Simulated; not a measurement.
**WN: a strain scan**

The task, for WN: see how energy and stress answer to the strain pattern (0, 0, 1, 0, 0, 0).

Program: an electronic-structure code. Level of theory: DFT PBEsol, scalar-relativistic, plane waves, PAW. These are calculated values, not measurements.

## Step 1: Starting point

It takes space group P-6m2 (No. 187, hexagonal). The conventional cell has a = 2.890 Å, b = 2.890 Å, c = 2.830 Å, α = 90.00°, β = 90.00°, γ = 120.00°. W (site symmetry -6m2) is surrounded by 6 N at 2.19 Å. N (site symmetry -6m2) has 6 W at 2.19 Å as nearest neighbours.

As a file:

```
W N
1.0
     2.89000    0.00000    0.00000
    -1.44500    2.50281    0.00000
     0.00000    0.00000    2.83000
W N
1 1
Direct
  0.33333 0.66667 0.50000
  0.00000 0.00000 0.00000
```

No relaxation comes first: the listed cell is the starting point.

## Step 2: Zero of the scan

File input.yaml:

```yaml
crystal:
  lattice:
    - [2.8899985204, 0.0, 0.0]
    - [-1.4449992602, 2.5028121356, 0.0]
    - [0.0, 0.0, 2.83]
  atoms:
    - { symbol: W, position: [0.3333333333, 0.6666666667, 0.5] }
    - { symbol: "N", position: [0.0, 0.0, 0.0] }
basis:
  ecutwfc: 420
kpoints:
  mp_grid: { grid: [18, 18, 16] }
hamiltonian:
  xc: pbesol
scf:
  occupations: { method: gaussian, width: 0.15 }
output:
  forces: true
  stress: true
  eigenvalues: true
```

Started as:

```bash
> dft run input.yaml --threads 1 --pin off --max-ram 1228MiB --backend cpu --events-out ev --progress --plain --runs-dir out
```

Log, cut to the lines that bear on the results:

```text
Warning: RAYON_NUM_THREADS=1 ignored (pool sized by the plan → 1); use --threads N
[...]
Pseudopotentials: kind: paw
Pseudopotential: W, paw, valence charge 14, recommended cutoff 420 eV (normal), W.paw
Pseudopotential: N, paw, valence charge 5, recommended cutoff 420 eV (normal), N.paw
Functional definition: PBEsol
[...]
Crystal: 2 atoms, lattice volume = 20.470 Å³
Basis set: ecut = 420 eV, 405 PW (Γ), exchange–correlation on 40×40×40 points (8 copies of the dense FFT grid, shifted against one another)
Bands: 14, of which v1, the nominal top of the filled ones, is band 10 counted from 1 (9 counted from 0)
Symmetry: 12 space group operations
Space group: P-6m2 (ITA 187), of the structure as read, at distance tolerance 2.7e-5 Å
k-points: 333 of 5184 (time reversal used)
[...]
SCF iter   1: F=—  HF=-10635.609495 eV  |F-HF|=—  |Δ(HF+E_count)|=         —  Δρ=2.83e-2  dr2=1.61e-1  ethr=1.77e-3  ⟨swp⟩=5.0  Hψ=22240  notcnv=0
[...]
SCF iter   6: F=-10635.573560 eV  HF=-10635.573560 eV  |F-HF|=1.85e-9  |Δ(HF+E_count)|=   1.22e-8  Δρ=5.79e-6  dr2=4.05e-9  ethr=4.15e-10  ⟨swp⟩=5.0  Hψ=22870  notcnv=0
[...]
SCF converged after 6 iterations
Free energy (F): -10635.573560 eV
[...]
E sigma→0 (E₀):  -10635.568040 eV
Entropy (-TS):   -0.011041 eV (-5.520 meV/atom)
Fermi energy:    22.783575 eV
[...]
--- Forces (eV/Å), atoms counted from 1 ---
  atom   1  W      0.00000000     0.00000000     0.00000000
  atom   2  N      0.00000000     0.00000000     0.00000000
[...]
--- Stress (GPa, compression-positive) ---
       -9.806891       0.000000      -0.000000
        0.000000      -9.806891      -0.000000
       -0.000000      -0.000000       2.714585
  P = ⅓ Tr σ = -5.6331 GPa (-56.331 kbar)
--- Band table (eV; the first three rows and the last of 333) ---
  k-point 0: bands = ["-52.8758", "-17.0862", "-16.7020", "-16.7020", "3.2189", "16.3948", "16.3948", "16.4293", "18.3457", "23.6825", "24.1999", "24.1999", "24.5228", "24.5228"]
[...]
```

Run time: 5.6 s. Hardware: 1 thread of an x86-64 CPU, shared host; peak memory 0.5 GiB.

The reference gives a free energy of -10635.5736 eV, pressure -5.63 GPa, largest force 0.000 eV/Å and gap on the mesh none (metal).

## Step 3: The scan: a strain scan

The cell is strained by ε times the Voigt pattern (0, 0, 1, 0, 0, 0) (xx, yy, zz, yz, xz, xy; engineering shear), with fractional coordinates fixed (clamped ions). The stress on the pattern is the sum of the stress components weighted by it, tension positive.

## Step 4: ε = -0.0600

Edit input.yaml of step 2 so:

```diff
@@ -4,3 +4,3 @@
     - [-1.4449992602, 2.5028121356, 0.0]
-    - [0.0, 0.0, 2.83]
+    - [0.0, 0.0, 2.6602]
   atoms:
```

Started as:

```bash
> dft run input.yaml --threads 1 --pin off --max-ram 1228MiB --backend cpu --events-out ev --progress --plain --runs-dir out
```

Log, cut to the lines that bear on the results:

```text
Warning: RAYON_NUM_THREADS=1 ignored (pool sized by the plan → 1); use --threads N
[...]
[... 4 set-up lines as earlier in the session ...]
[...]
Crystal: 2 atoms, lattice volume = 19.242 Å³
Basis set: ecut = 420 eV, 393 PW (Γ), exchange–correlation on 40×40×36 points (8 copies of the dense FFT grid, shifted against one another)
Bands: 14, of which v1, the nominal top of the filled ones, is band 10 counted from 1 (9 counted from 0)
[... 2 set-up lines as earlier in the session ...]
k-points: 333 of 5184 (time reversal used)
[...]
SCF iter   1: F=—  HF=-10635.398500 eV  |F-HF|=—  |Δ(HF+E_count)|=         —  Δρ=2.96e-2  dr2=1.68e-1  ethr=1.77e-3  ⟨swp⟩=5.1  Hψ=22242  notcnv=0
[...]
SCF iter   6: F=-10635.356940 eV  HF=-10635.356940 eV  |F-HF|=7.40e-10  |Δ(HF+E_count)|=   2.02e-8  Δρ=5.76e-6  dr2=2.99e-9  ethr=3.90e-10  ⟨swp⟩=5.2  Hψ=23026  notcnv=0
[...]
SCF converged after 6 iterations
Free energy (F): -10635.356940 eV
[...]
E sigma→0 (E₀):  -10635.352242 eV
Entropy (-TS):   -0.009396 eV (-4.698 meV/atom)
Fermi energy:    24.523316 eV
[...]
--- Forces (eV/Å), atoms counted from 1 ---
  atom   1  W      0.00000000     0.00000000     0.00000000
  atom   2  N      0.00000000     0.00000000     0.00000000
[...]
--- Stress (GPa, compression-positive) ---
        9.131571      -0.000000       0.000000
        0.000000       9.131571       0.000000
        0.000000       0.000000      57.772272
  P = ⅓ Tr σ = 25.3451 GPa (253.451 kbar)
--- Band table (eV; the first three rows and the last of 333) ---
  k-point 0: bands = ["-51.1923", "-15.2017", "-15.0903", "-15.0903", "4.1904", "17.1152", "17.1152", "17.6427", "20.2653", "25.2271", "26.2468", "26.2468", "26.7014", "26.7014"]
[...]
```

It took 5.2 s on 1 thread of an x86-64 CPU, shared host; peak memory 0.5 GiB.

## Step 5: Point ε = 0.0450

Edit input.yaml of step 4 so:

```diff
@@ -4,3 +4,3 @@
     - [-1.4449992602, 2.5028121356, 0.0]
-    - [0.0, 0.0, 2.6602]
+    - [0.0, 0.0, 2.95735]
   atoms:
```

Started as:

```bash
> dft run input.yaml --threads 1 --pin off --max-ram 1228MiB --backend cpu --events-out ev --progress --plain --runs-dir out
```

Log, cut to the lines that bear on the results:

```text
Warning: RAYON_NUM_THREADS=1 ignored (pool sized by the plan → 1); use --threads N
[...]
[... 4 set-up lines as earlier in the session ...]
[...]
Crystal: 2 atoms, lattice volume = 21.391 Å³
Basis set: ecut = 420 eV, 405 PW (Γ), exchange–correlation on 40×40×40 points (8 copies of the dense FFT grid, shifted against one another)
Bands: 14, of which v1, the nominal top of the filled ones, is band 10 counted from 1 (9 counted from 0)
[... 1 set-up line as earlier in the session ...]
Space group: P-6m2 (ITA 187), of the structure as read, at distance tolerance 2.8e-5 Å
k-points: 333 of 5184 (time reversal used)
[...]
SCF iter   1: F=—  HF=-10635.530044 eV  |F-HF|=—  |Δ(HF+E_count)|=         —  Δρ=2.57e-2  dr2=1.37e-1  ethr=1.77e-3  ⟨swp⟩=5.0  Hψ=22421  notcnv=0
[...]
SCF iter   6: F=-10635.501636 eV  HF=-10635.501636 eV  |F-HF|=1.56e-9  |Δ(HF+E_count)|=   2.46e-8  Δρ=5.03e-6  dr2=3.20e-9  ethr=2.83e-10  ⟨swp⟩=5.0  Hψ=22077  notcnv=0
[...]
SCF converged after 6 iterations
Free energy (F): -10635.501636 eV
[...]
E sigma→0 (E₀):  -10635.495337 eV
Entropy (-TS):   -0.012598 eV (-6.299 meV/atom)
Fermi energy:    21.534976 eV
[...]
--- Forces (eV/Å), atoms counted from 1 ---
  atom   1  W      0.00000000     0.00000000     0.00000000
  atom   2  N      0.00000000     0.00000000     0.00000000
[...]
--- Stress (GPa, compression-positive) ---
      -19.828462       0.000000       0.000000
        0.000000     -19.828462       0.000000
        0.000000       0.000000     -26.121479
  P = ⅓ Tr σ = -21.9261 GPa (-219.261 kbar)
--- Band table (eV; the first three rows and the last of 333) ---
  k-point 0: bands = ["-54.0702", "-18.3610", "-17.8482", "-17.8482", "2.5908", "15.4861", "15.9048", "15.9048", "17.1082", "22.6294", "22.8570", "22.8570", "23.0593", "23.0593"]
[...]
```

Run time: 5.6 s. Hardware: 1 thread of an x86-64 CPU, shared host; peak memory 0.5 GiB.

## Step 6: At ε = -0.0300

Edit input.yaml of step 5 so:

```diff
@@ -4,3 +4,3 @@
     - [-1.4449992602, 2.5028121356, 0.0]
-    - [0.0, 0.0, 2.95735]
+    - [0.0, 0.0, 2.7451]
   atoms:
```

Started as:

```bash
> dft run input.yaml --threads 1 --pin off --max-ram 1228MiB --backend cpu --events-out ev --progress --plain --runs-dir out
```

Log, cut to the lines that bear on the results:

```text
[...]
SCF converged after 6 iterations
Free energy (F): -10635.517813 eV
[...]
E sigma→0 (E₀):  -10635.512776 eV
Entropy (-TS):   -0.010074 eV (-5.037 meV/atom)
Fermi energy:    23.639119 eV
[...]
--- Forces (eV/Å), atoms counted from 1 ---
  atom   1  W      0.00000000     0.00000000     0.00000000
  atom   2  N      0.00000000     0.00000000     0.00000000
[...]
--- Stress (GPa, compression-positive) ---
       -1.077249       0.000000      -0.000000
        0.000000      -1.077249      -0.000000
       -0.000000      -0.000000      27.146358
  P = ⅓ Tr σ = 8.3306 GPa (83.306 kbar)
--- Band table (eV; the first three rows and the last of 333) ---
  k-point 0: bands = ["-52.0478", "-16.1731", "-15.9095", "-15.9095", "3.6842", "16.7439", "16.7439", "17.0429", "19.2623", "24.4347", "25.1820", "25.1820", "25.5774", "25.5774"]
[...]
```

It took 5.7 s on 1 thread of an x86-64 CPU, shared host; peak memory 0.5 GiB.

## Step 7: ε = 0.0150

Edit input.yaml of step 6 so:

```diff
@@ -4,3 +4,3 @@
     - [-1.4449992602, 2.5028121356, 0.0]
-    - [0.0, 0.0, 2.7451]
+    - [0.0, 0.0, 2.87245]
   atoms:
```

Started as:

```bash
> dft run input.yaml --threads 1 --pin off --max-ram 1228MiB --backend cpu --events-out ev --progress --plain --runs-dir out
```

Log, cut to the lines that bear on the results:

```text
Warning: RAYON_NUM_THREADS=1 ignored (pool sized by the plan → 1); use --threads N
[...]
[... 4 set-up lines as earlier in the session ...]
[...]
Crystal: 2 atoms, lattice volume = 20.777 Å³
Basis set: ecut = 420 eV, 405 PW (Γ), exchange–correlation on 40×40×40 points (8 copies of the dense FFT grid, shifted against one another)
Bands: 14, of which v1, the nominal top of the filled ones, is band 10 counted from 1 (9 counted from 0)
[... 2 set-up lines as earlier in the session ...]
k-points: 333 of 5184 (time reversal used)
[...]
SCF iter   1: F=—  HF=-10635.601823 eV  |F-HF|=—  |Δ(HF+E_count)|=         —  Δρ=2.76e-2  dr2=1.54e-1  ethr=1.77e-3  ⟨swp⟩=5.0  Hψ=22264  notcnv=0
[...]
SCF iter   6: F=-10635.568252 eV  HF=-10635.568252 eV  |F-HF|=1.61e-9  |Δ(HF+E_count)|=   1.44e-8  Δρ=5.55e-6  dr2=3.67e-9  ethr=4.03e-10  ⟨swp⟩=5.0  Hψ=22896  notcnv=0
[...]
SCF converged after 6 iterations
Free energy (F): -10635.568252 eV
[...]
E sigma→0 (E₀):  -10635.562456 eV
Entropy (-TS):   -0.011592 eV (-5.796 meV/atom)
Fermi energy:    22.361007 eV
[...]
--- Forces (eV/Å), atoms counted from 1 ---
  atom   1  W      0.00000000    -0.00000000     0.00000000
  atom   2  N     -0.00000000    -0.00000000     0.00000000
[...]
--- Stress (GPa, compression-positive) ---
      -13.428422      -0.000000      -0.000000
       -0.000000     -13.428422      -0.000000
       -0.000000      -0.000000      -8.037115
  P = ⅓ Tr σ = -11.6313 GPa (-116.313 kbar)
--- Band table (eV; the first three rows and the last of 333) ---
  k-point 0: bands = ["-53.2803", "-17.5230", "-17.0897", "-17.0897", "3.0006", "16.1178", "16.2274", "16.2274", "17.9159", "23.3216", "23.7360", "23.7360", "24.0198", "24.0198"]
[...]
```

It took 5.5 s on 1 thread of an x86-64 CPU, shared host; peak memory 0.5 GiB.

## Step 8: ε = 0.0600

Edit input.yaml of step 7 so:

```diff
@@ -4,3 +4,3 @@
     - [-1.4449992602, 2.5028121356, 0.0]
-    - [0.0, 0.0, 2.87245]
+    - [0.0, 0.0, 2.9998]
   atoms:
```

Started as:

```bash
> dft run input.yaml --threads 1 --pin off --max-ram 1228MiB --backend cpu --events-out ev --progress --plain --runs-dir out
```

Log, cut to the lines that bear on the results:

```text
[...]
SCF converged after 6 iterations
Free energy (F): -10635.443881 eV
[...]
E sigma→0 (E₀):  -10635.437276 eV
Entropy (-TS):   -0.013209 eV (-6.605 meV/atom)
Fermi energy:    21.125878 eV
[...]
--- Forces (eV/Å), atoms counted from 1 ---
  atom   1  W     -0.00000000    -0.00000000     0.00000000
  atom   2  N      0.00000000    -0.00000000     0.00000000
[...]
--- Stress (GPa, compression-positive) ---
      -22.461296       0.000000       0.000000
        0.000000     -22.461296       0.000000
        0.000000       0.000000     -34.013977
  P = ⅓ Tr σ = -26.3122 GPa (-263.122 kbar)
--- Band table (eV; the first three rows and the last of 333) ---
  k-point 0: bands = ["-54.4549", "-18.7618", "-18.2190", "-18.2190", "2.3982", "15.1671", "15.7484", "15.7484", "16.7272", "22.2970", "22.4404", "22.4404", "22.6007", "22.6007"]
[...]
```

It took 6.5 s on 1 thread of an x86-64 CPU, shared host; peak memory 0.5 GiB.

## Step 9: Point ε = -0.0450

Edit input.yaml of step 8 so:

```diff
@@ -4,3 +4,3 @@
     - [-1.4449992602, 2.5028121356, 0.0]
-    - [0.0, 0.0, 2.9998]
+    - [0.0, 0.0, 2.70265]
   atoms:
```

Started as:

```bash
> dft run input.yaml --threads 1 --pin off --max-ram 1228MiB --backend cpu --events-out ev --progress --plain --runs-dir out
```

Log, cut to the lines that bear on the results:

```text
[...]
SCF converged after 6 iterations
Free energy (F): -10635.452059 eV
[...]
E sigma→0 (E₀):  -10635.447284 eV
Entropy (-TS):   -0.009550 eV (-4.775 meV/atom)
Fermi energy:    24.077630 eV
[...]
--- Forces (eV/Å), atoms counted from 1 ---
  atom   1  W      0.00000000    -0.00000000     0.00000000
  atom   2  N     -0.00000000    -0.00000000     0.00000000
[...]
--- Stress (GPa, compression-positive) ---
        3.761170      -0.000000       0.000000
        0.000000       3.761170       0.000000
        0.000000       0.000000      41.730791
  P = ⅓ Tr σ = 16.4177 GPa (164.177 kbar)
--- Band table (eV; the first three rows and the last of 333) ---
  k-point 0: bands = ["-51.6233", "-15.6953", "-15.5031", "-15.5031", "3.9320", "16.9267", "16.9267", "17.3443", "19.7528", "24.8260", "25.7033", "25.7033", "26.1306", "26.1306"]
[...]
```

Run time: 6.9 s. Hardware: 1 thread of an x86-64 CPU, shared host; peak memory 0.49 GiB.

## Step 10: At ε = 0.0300

Edit input.yaml of step 9 so:

```diff
@@ -4,3 +4,3 @@
     - [-1.4449992602, 2.5028121356, 0.0]
-    - [0.0, 0.0, 2.70265]
+    - [0.0, 0.0, 2.9149]
   atoms:
```

Started as:

```bash
> dft run input.yaml --threads 1 --pin off --max-ram 1228MiB --backend cpu --events-out ev --progress --plain --runs-dir out
```

Log, cut to the lines that bear on the results:

```text
[...]
SCF converged after 6 iterations
Free energy (F): -10635.543564 eV
[...]
E sigma→0 (E₀):  -10635.537451 eV
Entropy (-TS):   -0.012226 eV (-6.113 meV/atom)
Fermi energy:    21.945126 eV
[...]
--- Forces (eV/Å), atoms counted from 1 ---
  atom   1  W     -0.00000000     0.00000000     0.00000000
  atom   2  N      0.00000000     0.00000000     0.00000000
[...]
--- Stress (GPa, compression-positive) ---
      -16.795559       0.000000       0.000000
        0.000000     -16.795559       0.000000
        0.000000       0.000000     -17.541368
  P = ⅓ Tr σ = -17.0442 GPa (-170.442 kbar)
--- Band table (eV; the first three rows and the last of 333) ---
  k-point 0: bands = ["-53.6786", "-17.9479", "-17.4718", "-17.4718", "2.7915", "15.8033", "16.0642", "16.0642", "17.5040", "22.9708", "23.2887", "23.2887", "23.5321", "23.5321"]
[...]
```

Run time: 4.6 s. Hardware: 1 thread of an x86-64 CPU, shared host; peak memory 0.5 GiB.

## Step 11: The scan collected

Collected from the runs (energy zero: the undisturbed cell):

| ε | ΔE (meV/atom) | stress on the pattern (GPa) | pressure (GPa) |
| --- | --- | --- | --- |
| -0.0600 | 108.3 | -57.77 | 25.3 |
| -0.0450 | 60.8 | -41.73 | 16.4 |
| -0.0300 | 27.9 | -27.15 | 8.3 |
| 0.0000 | 0.0 | -2.71 | -5.6 |
| 0.0150 | 2.7 | 8.04 | -11.6 |
| 0.0300 | 15.0 | 17.54 | -17.0 |
| 0.0450 | 36.0 | 26.12 | -21.9 |
| 0.0600 | 64.8 | 34.01 | -26.3 |

## Step 12: Results

```
                                                              quantity    value
slope of the stress at ε = 0, from the points at -0.0300, 0 and 0.0150  749 GPa
```

What this shows: The slope of the stress at zero strain, 749 GPa, estimates C33 with clamped ions in this Cartesian frame; letting the atoms relax could not make it stiffer. The step is wide, so higher orders mix in. The reference stands under -5.6 GPa, so this is no zero-stress constant. The undisturbed cell stays the lowest of the sampled points. Compression costs more than tension: 108.3 against 64.8 meV/atom at the ends. Spin-orbit coupling is left out for W. The final runs have no spin polarisation, so no magnetic state was tried and one may lie lower.
